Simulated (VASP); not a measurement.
# Na: 2 changes to a working input (refit of a machine-learned force field)

Na, Pnma (no. 62), 16 atoms in the cell. PBE, machine-learned force field (refit); PAW potentials Na (PBE set).

This input works:

INCAR.step1:
```
LCHARG   = False          # write CHGCAR
LWAVE    = False          # write WAVECAR
ML_AFILT2= 0.002        
ML_EPS_LOW= 1E-11        
ML_IWEIGHT= 3            
ML_LMLFF = True         
ML_MODE  = refit        
ML_MRB1  = 12           
ML_NHYP  = 4            
ML_RCUT1 = 8.0           
```

INCAR.step2:
```
IBRION   = 11             # ionic algorithm
ISIF     = 2              # what is computed and relaxed
ISYM     = 0            
LCHARG   = False          # write CHGCAR
LWAVE    = False          # write WAVECAR
ML_IERR  = 1            
ML_LMLFF = True         
ML_MODE  = run          
ML_OUTPUT_MODE= 1            
NSW      = 14             # ionic steps
```

INCAR.step3:
```
IBRION   = 0              # ionic algorithm
ISIF     = 2              # what is computed and relaxed
ISYM     = 0            
LANGEVIN_GAMMA= 10           
LCHARG   = False          # write CHGCAR
LWAVE    = False          # write WAVECAR
MDALGO   = 3            
ML_IERR  = 50           
ML_LMLFF = True         
ML_MODE  = run          
ML_OUTBLOCK= 10           
NBLOCK   = 300          
NSW      = 300            # ionic steps
POTIM    = 2              # step
RANDOM_SEED= 525942 0 0   
TEBEG    = 240          
TEEND    = 240           
```

KPOINTS:
```
k-points
0
Gamma
  1 1 1
```

POSCAR.step1:
```
Na
1.0
    8.0972300000      0.0000000000      0.0000000000
    0.0000000000      9.0574960000      0.0000000000
    0.0000000000      0.0000000000      8.6823140000
Na
16
Direct
    0.4789970000      0.3750000000      0.6661460000
    0.4789970000      0.8750000000      0.6661460000
    0.9789970000      0.3750000000      0.8338540000
    0.9789970000      0.8750000000      0.8338540000
    0.5210030000      0.1250000000      0.3338540000
    0.5210030000      0.6250000000      0.3338540000
    0.0210030000      0.1250000000      0.1661460000
    0.0210030000      0.6250000000      0.1661460000
    0.3439290000      0.3750000000      0.0797560000
    0.3439290000      0.8750000000      0.0797560000
    0.8439290000      0.3750000000      0.4202440000
    0.8439290000      0.8750000000      0.4202440000
    0.6560710000      0.1250000000      0.9202440000
    0.6560710000      0.6250000000      0.9202440000
    0.1560710000      0.1250000000      0.5797560000
    0.1560710000      0.6250000000      0.5797560000
```

POSCAR.step2:
```
Na
1.0
    8.034433000000      0.000000000000      0.000000000000
    0.000000000000      8.987252000000      0.000000000000
    0.000000000000      0.000000000000      8.614980000000
Na
16
Direct
    0.488044330000      0.392850610000      0.661873370000
    0.526468390000      0.925268800000      0.615011200000
    0.945301670000      0.313358920000      0.804474230000
    0.963048020000      0.864493300000      0.866661330000
    0.510928170000      0.160556100000      0.299618310000
    0.512875810000      0.594710370000      0.334924350000
    0.086493180000      0.145243750000      0.144048930000
    0.059073430000      0.564214350000      0.193519690000
    0.323724920000      0.403668590000     -0.041498060000
    0.326198750000      0.837716990000      0.027287470000
    0.827230950000      0.340316870000      0.424112260000
    0.839446760000      0.871727650000      0.364824240000
    0.628572780000      0.059885240000      0.958539110000
    0.674176390000      0.600594490000      0.932094670000
    0.145988020000      0.071204590000      0.534588590000
    0.198454350000      0.656950020000      0.622037500000
```

POSCAR.step3:
```
Na
1.0
   24.103299276983      0.000000000000      0.000000000000
    0.000000000000     26.961755660649      0.000000000000
    0.000000000000      0.000000000000     17.229959114309
Na
288
Direct
    0.159670000000      0.125000000000      0.333070000000
    0.159670000000      0.125000000000      0.833070000000
    0.159670000000      0.458330000000      0.333070000000
    0.159670000000      0.458330000000      0.833070000000
    0.159670000000      0.791670000000      0.333070000000
    0.159670000000      0.791670000000      0.833070000000
    0.493000000000      0.125000000000      0.333070000000
    0.493000000000      0.125000000000      0.833070000000
    0.493000000000      0.458330000000      0.333070000000
    0.493000000000      0.458330000000      0.833070000000
    0.493000000000      0.791670000000      0.333070000000
    0.493000000000      0.791670000000      0.833070000000
    0.826330000000      0.125000000000      0.333070000000
    0.826330000000      0.125000000000      0.833070000000
    0.826330000000      0.458330000000      0.333070000000
    0.826330000000      0.458330000000      0.833070000000
    0.826330000000      0.791670000000      0.333070000000
    0.826330000000      0.791670000000      0.833070000000
    0.159670000000      0.291670000000      0.333070000000
    0.159670000000      0.291670000000      0.833070000000
    0.159670000000      0.625000000000      0.333070000000
    0.159670000000      0.625000000000      0.833070000000
    0.159670000000      0.958330000000      0.333070000000
    0.159670000000      0.958330000000      0.833070000000
    0.493000000000      0.291670000000      0.333070000000
    0.493000000000      0.291670000000      0.833070000000
    0.493000000000      0.625000000000      0.333070000000
    0.493000000000      0.625000000000      0.833070000000
    0.493000000000      0.958330000000      0.333070000000
    0.493000000000      0.958330000000      0.833070000000
    0.826330000000      0.291670000000      0.333070000000
    0.826330000000      0.291670000000      0.833070000000
    0.826330000000      0.625000000000      0.333070000000
    0.826330000000      0.625000000000      0.833070000000
    0.826330000000      0.958330000000      0.333070000000
    0.826330000000      0.958330000000      0.833070000000
    0.326330000000      0.125000000000      0.416930000000
    0.326330000000      0.125000000000      0.916930000000
    0.326330000000      0.458330000000      0.416930000000
    0.326330000000      0.458330000000      0.916930000000
    0.326330000000      0.791670000000      0.416930000000
    0.326330000000      0.791670000000      0.916930000000
    0.659670000000      0.125000000000      0.416930000000
    0.659670000000      0.125000000000      0.916930000000
    0.659670000000      0.458330000000      0.416930000000
    0.659670000000      0.458330000000      0.916930000000
    0.659670000000      0.791670000000      0.416930000000
    0.659670000000      0.791670000000      0.916930000000
    0.993000000000      0.125000000000      0.416930000000
    0.993000000000      0.125000000000      0.916930000000
    0.993000000000      0.458330000000      0.416930000000
    0.993000000000      0.458330000000      0.916930000000
    0.993000000000      0.791670000000      0.416930000000
    0.993000000000      0.791670000000      0.916930000000
    0.326330000000      0.291670000000      0.416930000000
    0.326330000000      0.291670000000      0.916930000000
    0.326330000000      0.625000000000      0.416930000000
    0.326330000000      0.625000000000      0.916930000000
    0.326330000000      0.958330000000      0.416930000000
    0.326330000000      0.958330000000      0.916930000000
    0.659670000000      0.291670000000      0.416930000000
[... 180 lines left out ...]
    0.552020000000      0.208330000000      0.960120000000
    0.552020000000      0.541670000000      0.460120000000
    0.552020000000      0.541670000000      0.960120000000
    0.552020000000      0.875000000000      0.460120000000
    0.552020000000      0.875000000000      0.960120000000
    0.885360000000      0.208330000000      0.460120000000
    0.885360000000      0.208330000000      0.960120000000
    0.885360000000      0.541670000000      0.460120000000
    0.885360000000      0.541670000000      0.960120000000
    0.885360000000      0.875000000000      0.460120000000
    0.885360000000      0.875000000000      0.960120000000
    0.052020000000      0.041670000000      0.289880000000
    0.052020000000      0.041670000000      0.789880000000
    0.052020000000      0.375000000000      0.289880000000
    0.052020000000      0.375000000000      0.789880000000
    0.052020000000      0.708330000000      0.289880000000
    0.052020000000      0.708330000000      0.789880000000
    0.385360000000      0.041670000000      0.289880000000
    0.385360000000      0.041670000000      0.789880000000
    0.385360000000      0.375000000000      0.289880000000
    0.385360000000      0.375000000000      0.789880000000
    0.385360000000      0.708330000000      0.289880000000
    0.385360000000      0.708330000000      0.789880000000
    0.718690000000      0.041670000000      0.289880000000
    0.718690000000      0.041670000000      0.789880000000
    0.718690000000      0.375000000000      0.289880000000
    0.718690000000      0.375000000000      0.789880000000
    0.718690000000      0.708330000000      0.289880000000
    0.718690000000      0.708330000000      0.789880000000
    0.052020000000      0.208330000000      0.289880000000
    0.052020000000      0.208330000000      0.789880000000
    0.052020000000      0.541670000000      0.289880000000
    0.052020000000      0.541670000000      0.789880000000
    0.052020000000      0.875000000000      0.289880000000
    0.052020000000      0.875000000000      0.789880000000
    0.385360000000      0.208330000000      0.289880000000
    0.385360000000      0.208330000000      0.789880000000
    0.385360000000      0.541670000000      0.289880000000
    0.385360000000      0.541670000000      0.789880000000
    0.385360000000      0.875000000000      0.289880000000
    0.385360000000      0.875000000000      0.789880000000
    0.718690000000      0.208330000000      0.289880000000
    0.718690000000      0.208330000000      0.789880000000
    0.718690000000      0.541670000000      0.289880000000
    0.718690000000      0.541670000000      0.789880000000
    0.718690000000      0.875000000000      0.289880000000
    0.718690000000      0.875000000000      0.789880000000
```

1 further input file isn't shown.

Commands (each step's output is kept before the next begins):
```
cat potpaw_PBE.64/Na/POTCAR > POTCAR
cp ../ML_AB.train ML_AB
cp INCAR.step1 INCAR
cp POSCAR.step1 POSCAR
mpirun -np 4 vasp_gam > vasp.out
cp ML_FFN ML_FF
# POSCAR.test: 13 further structures after the one in POSCAR, taken evenly from XDATCAR of a force-field run
cp INCAR.step2 INCAR
cp POSCAR.step2 POSCAR
mpirun -np 4 vasp_gam < POSCAR.test > vasp.out
cp INCAR.step3 INCAR
cp POSCAR.step3 POSCAR
mpirun -np 4 vasp_gam > vasp.out
```

Change A:

```
(step 3)
- TEBEG = 240
- TEEND = 240
+ TEBEG = 1760
+ TEEND = 1760
```

Change B:

```
- ML_MODE = refit
+ ML_MODE = fit
```

How does each of the changed runs end?

## Answer

- A: Spilling factor limit (0.9) was exceeded in ionic step 50; the run stopped itself. Run far above the training temperature.
- B: VASP stops with «ERROR: Option for ML_MODE not recognized. Please specify a valid option». Unknown word for ML_MODE.

Hot atoms reach surroundings that the training never saw.
